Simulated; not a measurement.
NaMgF3:

```
CELL_PARAMETERS angstrom
3.95084 0.00000 0.00000
0.00000 3.95084 0.00000
0.00000 0.00000 3.95084
ATOMIC_POSITIONS crystal
Mg 0.50000 0.50000 0.50000
Na 0.00000 0.00000 0.00000
F 0.00000 0.50000 0.50000
F 0.50000 0.00000 0.50000
F 0.50000 0.50000 0.00000
```

The cell comes from a database or a generator and needn't be the stable form of this composition.

Base run:

* Program: an electronic-structure code
* Functional: PBE
* Potentials or basis: built-in PAW
* Cutoff: 420 eV (not typed: the program's choice for these potentials)
* k mesh: 7 × 7 × 7
* Occupations: fermi-dirac, width 0.05 eV
* Spin: no spin polarisation

Its results: band gap on the k mesh 5.97 eV, indirect (least direct gap 6.37 eV); pressure 0.2 GPa.

**Question.** After a change of settings the same cell gave: band gap on the k mesh 5.67 eV, indirect (least direct gap 6.09 eV); pressure -6.5 GPa. Which change was it?
A. functional from PBE to PBEsol
B. functional from PBE to LDA
C. functional from PBE to r2SCAN; cutoff from 420 eV (not typed: the program's choice for these potentials) to 500 eV (not typed: the program's choice for these potentials)

**Answer.** B.

LDA binds more tightly than PBE, so the same cell stands under less pressure.

Caveats: the PAW data sets come from PBE, with cores solved anew for the run's functional, which leaves a small shift of forces and pressure (some runs).

Wall times with 5 atoms in the input: PBE band structure, 3 s; PBEsol band structure, 4 s; LDA band structure, 5.2 s; r2SCAN band structure, 8.9 s. They ran on 2 threads of AMD EPYC 7R43 (Zen 3). Launch command: `dft run input.yaml --threads 2 --pin off --max-ram 5632MiB --backend cpu --events-out ev --progress --plain --runs-dir out`. This isn't a like-for-like benchmark. The hosts were shared with other jobs. The program was a development build.
